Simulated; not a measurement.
# CsSbO2: reading a single point

```
CELL_PARAMETERS angstrom
4.01089 4.83764 0.00000
4.01089 -4.83764 0.00000
2.91745 0.00000 -4.68707
ATOMIC_POSITIONS crystal
Cs 0.64782 0.35218 0.75000
Cs 0.35218 0.64782 0.25000
Sb 0.08025 0.91975 0.75000
Sb 0.91975 0.08025 0.25000
O 0.78680 0.87420 0.70150
O 0.12580 0.21320 0.79850
O 0.21320 0.12580 0.29850
O 0.87420 0.78680 0.20150
```

Single point with PBEsol, spin-orbit coupling. Cutoff 420 eV, PAW datasets, 3×3×4 Γ-centred k mesh, fermi-dirac filling (width 0.1 eV).

The state carries no moments; the state need not be the lowest.

Stress: The pressure is 3.5 GPa (compression positive), so with the atoms held at these fractions the cell would first expand; the forces are large, so a full relaxation may end otherwise. The principal stresses 3.1, 3.2, 4.3 GPa differ, so its shape would change too.
Formation energy: -1.51 eV an atom against the elements' usual phases (free molecules for gases, crystals otherwise, with no correction for O₂ or N₂), so it is bound against them; other compounds may still compete. Relaxing would lower it.
Electronic structure: The gap is 2.47 eV, indirect (the least direct gap found is 2.51 eV).
Forces: The largest is on Sb3 (and as large on other atoms): 1.40 eV/Å, components (0.00, 1.40, 0.00). It makes 128° with the line to a nearest neighbour, O5 at 1.93 Å.

Origin: a database entry at a rescaled volume.

The run behind this (8 atoms in its input) took 89 s (wall time) on 4 threads (processor not recorded). The program was a development build.
